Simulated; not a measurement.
## What moves the field gradients of K2ZnCl4?

Cell of run 1: a COD entry (perhaps calculated rather than measured).

Space group Pnma (No. 62); a = 9.0460, b = 6.8820, c = 12.5790 Å.

| site | Wyckoff | site symmetry | x | y | z |
| --- | --- | --- | --- | --- | --- |
| K1 | 4c | .m. | 0.6303 | 0.7500 | 0.5827 |
| K5 | 4c | .m. | 0.4824 | 0.7500 | 0.1822 |
| Zn | 4c | .m. | 0.2273 | 0.7500 | 0.5735 |
| Cl13 | 8d | 1 | 0.3263 | 0.0113 | 0.6505 |
| Cl21 | 4c | .m. | 0.9772 | 0.7500 | 0.5797 |
| Cl25 | 4c | .m. | 0.3166 | 0.7500 | 0.4073 |

One atom of each set is listed.

Relaxed positions (PBE, cell held):

K1 (0.6213, 0.7500, 0.5735)
K5 (0.4753, 0.7500, 0.1768)
Zn (0.2194, 0.7500, 0.5711)
Cl13 (0.3301, 0.0084, 0.6487)
Cl21 (0.9713, 0.7500, 0.5840)
Cl25 (0.3042, 0.7500, 0.3997)

All runs are DFT with the program (plane waves and PAW, scalar-relativistic unless spin–orbit coupling is named, Γ-centred meshes, Fermi–Dirac smearing where given) in this cell.

Run 1: PBE, atoms as given; 420 eV, 3×4×3 k-points, smearing 0.02 eV.
Run 2: PBE, atoms relaxed; 420 eV, 3×4×3 k-points, smearing 0.02 eV.
Run 3: r2SCAN, at the relaxed atoms; 500 eV, 3×4×3 k-points, smearing 0.02 eV.

```
run   K5 V_zz (η)   Zn V_zz (η)  Cl13 V_zz (η)  Cl21 V_zz (η)
  1   1.03 (0.73)   0.52 (0.08)    9.89 (0.17)   11.82 (0.04)
  2             ?             ?              ?              ?
  3  -1.27 (0.96)  -1.43 (0.36)    9.39 (0.18)   11.26 (0.01)
```

V_zz in 10²¹ V/m²; 4 of the 6 sets of like atoms are followed.

**Question.** Estimate the row of run 2.

**Answer.** K5: -1.19 (0.93); Zn: -1.40 (0.36); Cl13: 10.20 (0.18); Cl21: 12.30 (0.01). It lies nearest to run 3, from whose tensors on these sites it differs by 1.05 at most (largest principal value of the difference, on Cl21). Taken one at a time, the positions of the atoms (as given or relaxed) move the tensors on these sites by up to 1.18 (largest principal value of the change, on Zn), the functional (r2SCAN with its higher cutoff) by 1.05 (Cl21). On some sites the largest principal value moves to another axis from run to run, and the sign of V_zz can flip with it.

With these PAW files V_zz is typically within 2 to 3 % of all-electron values, but misses above 10 % occur on Zn. In run 1 the atoms aren't at the calculated equilibrium (largest force 0.44 eV/Å).

Timing: 3 timed runs behind this (inputs of 28 atoms) needed 2.1 to 7.2 min of wall time each, on one thread of Arm Neoverse V2. Launch command: `dft run input.yaml --threads 1 --pin off --max-ram 3072MiB --backend cpu --events-out ev --progress --plain --runs-dir out`. The hosts were shared, so the times are rough. The program was a development build.
